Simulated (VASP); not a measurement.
CoH: single point with PBE

Crystal: CoH.

```xyz
2
Lattice="0.0000 1.8430 1.8430 1.8430 0.0000 1.8430 1.8430 1.8430 0.0000" Properties=species:S:1:pos:R:3 pbc="T T T"
Co   -0.0460   -0.0039    0.0062
H     1.8637    1.8603    1.8689
```

The cell comes from a database or a generator and needn't be the stable form of this composition.

The cell isn't the ideal one: atoms moved at random, drawn with an rms of 0.05 Å.

```
Program             : VASP 6.6.1
Task                : single point
Functional          : PBE
Potentials or basis : VASP PAW PBE potentials, release 64 (Co, H)
Cutoff              : 520 eV
k mesh              : 12 × 12 × 12
Occupations         : fermi-dirac, width 0.05 eV
Spin                : collinear spin, ferromagnetic start
Starting moments    : [2.0, 0.0] μB
```

| Property | Result |
| --- | --- |
| Pressure | 2.6 GPa |
| Largest force | 0.136 eV/Å |
| Band gap on the k mesh | none (metal or under the smearing width) |
| Net moment | 1.16 μB per cell |
| Site moments | Co +1.20; H -0.01 μB |
| Valence electrons inside the program's atomic spheres | Co 8.38; H 0.55 |

Forces in eV/Å, atoms in the order of the input:
```
Co   0.126  0.038  0.035
H   -0.126 -0.038 -0.035
```

Stress tensor (GPa, compression positive):
```
 3.15 -0.03 -0.03
-0.03  2.39 -0.01
-0.03 -0.01  2.37
```

Levels at points of the mesh, in eV from the Fermi level:
Spin up:
```csv
k point,band 3,band 4,band 5,band 6,band 7,band 8,band 9,band 10
"(0.00, 0.00, 0.00)",-2.66,-2.66,-1.58,-1.58,14.71,20.65,21.18,21.18
"(0.50, 0.00, 0.00)",-2.82,-2.81,-0.90,-0.90,3.95,12.60,20.94,20.94
"(0.00, 0.50, 0.00)",-2.82,-2.81,-0.90,-0.90,3.95,12.59,20.94,20.96
"(0.00, 0.00, 0.50)",-2.82,-2.81,-0.90,-0.90,3.95,12.59,20.94,20.96
"(0.50, 0.50, 0.50)",-2.82,-2.82,-0.90,-0.90,3.94,12.58,20.97,20.98
"(0.50, 0.50, 0.00)",-0.88,-0.72,-0.72,0.45,3.80,11.01,11.06,14.94
"(0.00, 0.50, 0.50)",-0.88,-0.72,-0.72,0.40,3.88,11.04,11.05,14.85
"(0.50, 0.00, 0.50)",-0.88,-0.72,-0.72,0.45,3.81,11.01,11.06,14.94
```
Spin down:
```csv
k point,band 1,band 2,band 3,band 4,band 5,band 6,band 7,band 8,band 9
"(0.00, 0.00, 0.00)",-12.52,-1.39,-1.39,-1.38,-0.49,-0.48,14.69,20.40,21.19
"(0.50, 0.00, 0.00)",-6.61,-4.78,-1.76,-1.76,0.45,0.45,4.84,12.51,21.12
"(0.00, 0.50, 0.00)",-6.62,-4.77,-1.76,-1.76,0.45,0.45,4.83,12.50,21.13
"(0.00, 0.00, 0.50)",-6.62,-4.76,-1.76,-1.76,0.45,0.45,4.83,12.50,21.13
"(0.50, 0.50, 0.50)",-6.63,-4.74,-1.76,-1.76,0.45,0.45,4.82,12.49,21.15
"(0.50, 0.50, 0.00)",-7.95,-3.37,0.26,0.42,0.76,0.76,4.63,11.07,11.11
"(0.00, 0.50, 0.50)",-7.95,-3.37,0.27,0.38,0.76,0.76,4.70,11.10,11.10
"(0.50, 0.00, 0.50)",-7.95,-3.37,0.26,0.42,0.76,0.76,4.63,11.07,11.11
```

Run time: 3.2 min on 1 thread of AMD EPYC 9R45 (Zen 5), on a shared host, peak memory 0.32 GiB.
